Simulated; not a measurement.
**Structures of MnAu2: which is lowest?**

Plane-wave DFT with scalar-relativistic PAW potentials, cutoff 420 eV, Γ-centred meshes chosen by cell and gap, Gaussian smearing with energies taken to zero width. Every cell was relaxed (cell and atoms) in a run of its own, within the symmetry of its start. Functional: PBE.

Relaxed structures (starts from databases or built by putting these elements on another compound's sites):
A. P6/mmm, 3 atoms in the computed cell, a = 4.659 Å, c = 2.805 Å; sites (symmetry × multiplicity) Mn 6/mmm × 1, Au -6m2 × 2; start: built
B. I4/mmm, 3 atoms in the computed cell, a = 3.399 Å, c = 8.772 Å; sites (symmetry × multiplicity) Mn 4/mmm × 2, Au 4mm × 4; start: database

Rank them by energy. Could pressure change the order?

| structure | group | E − E(lowest) (meV/atom) | V (Å³/atom) | gap on mesh (eV) |
| --- | --- | --- | --- | --- |
| B | I4/mmm | 0.0 | 16.90 | 0.00 |
| A | P6/mmm | 191 | 17.58 | 0.00 |

B is lowest, 191 meV/atom under A. The lowest is also the densest of these, so pressure wouldn't bring one of the others in at first order. Other structures may lie lower than all of these, and vibrations aren't counted.

Spin-orbit coupling is left out, which matters for the bands of heavy elements. Only parallel moments were tried here. Magnetic cells started from one order each; another order can shift an energy by tens of meV per atom.

Of two timed runs behind this (PBE cell relaxation; inputs of 3 atoms), the shorter took 2.9 min of wall time and the longer 10 min, on one thread of Intel Xeon Platinum 8488C (Sapphire Rapids), where recorded. Some hosts were shared with other jobs. The program was a development build.
